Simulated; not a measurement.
Runs of the program on MnSe. It takes space group Fm-3m (No. 225, cubic). Conventional cell: a = 5.469 Å, b = 5.469 Å, c = 5.469 Å, α = 90.00°, β = 90.00°, γ = 90.00°. Se (site symmetry m-3m) is surrounded by 6 Mn at 2.73 Å. Mn (site symmetry m-3m) is surrounded by 6 Se at 2.73 Å. The cell is a database's computed one.

| task | level | cell | cutoff (eV) | basis error allowed | gap on the mesh (eV) | pressure (GPa) | moment (μB) |
| --- | --- | --- | --- | --- | --- | --- | --- |
| single point | PBEsol | atoms moved at random, drawn with an rms of 0.05 Å | 250 | 0.001 eV/atom | none | -5.8 | 4.70 |
| band structure | r2SCAN | as given | 232 | 0.001 eV/atom | - | 0.0 | (b) |
| single point | PBEsol | as given | 232 | 0.001 eV/atom | none | -6.2 | 4.69 |
| band structure | LDA | as given | 232 | 0.001 eV/atom | - | -9.2 | (a) |

Alike in all rows: potentials or basis all-electron LAPW, scalar-relativistic; spin collinear, ferromagnetic start; k mesh 8 × 8 × 8; smearing fermi-dirac 0.05 eV.

Task: Fill in the values left out.

Result: (a) 4.65; (b) 4.99.

Caveats: a cell with one magnetic atom can't hold antiferromagnetic order, which such compounds often take; semilocal functionals often make such compounds metallic where correlation or magnetic order opens a gap, which also shifts bond lengths.

A k mesh can miss the band edges, and the runs leave out spin-orbit coupling on Se.

A gap of «none» marks a metal or a gap under the smearing width.

Wall times with 2 atoms in the input: r2SCAN band structure, 15 s on 2 threads of Intel Xeon 6975P-C (Granite Rapids); LDA band structure, 24 s on 2 threads of Intel Xeon Platinum 8259CL (Skylake/Cascade Lake); PBEsol single point (2 runs), 8.7 s to 2 min each on 2 threads of Arm Neoverse V2. Each time covers all that its run computed. The hosts were shared, and the program was a development build.
